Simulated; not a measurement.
Take a crystal in which Au has been replaced by Ta on all its sites, with the cell rescaled by a rough guess (in some cases also distorted within its space group) and nothing relaxed:

```
K Se Ta
1.0
     3.48178   -4.40986    0.00000
     3.48178    4.40986    0.00000
     0.00000    0.00000    7.41543
K Se Ta
2 2 2
Cartesian
  3.4818 -1.2946 1.8539
  3.4818 1.2946 5.5616
  3.4818 2.2499 1.8539
  3.4818 -2.2499 5.5616
  0.0000 0.0000 0.0000
  0.0000 0.0000 3.7077
```

The calculation used an electronic-structure code, DFT PBE, scalar-relativistic, plane waves, PAW.

Plane waves to 420 eV, a k mesh through Γ of 8×8×6 on the computed 6-atom cell and Gaussian smearing (0.10 eV); no spin polarisation.

(1) What pressure does the cell carry?

(2) Is it a metal on this mesh?

(3) What is its energy against the elements in their standard states?

Spin-orbit coupling is left out, which matters for the bands of heavy elements.

## Answers

(1) The pressure is -6.7 GPa (positive in compression), so the cell would contract.

(2) Yes, a band crosses the Fermi level.

(3) +0.892 eV/atom at this unrelaxed geometry, with the elements in the same functional.

Timing: 4 timed runs behind this took 4.4 to 32 s of wall time each, on one thread (processor not recorded). Among them: PBE single point, 32 s. The program was a development build.
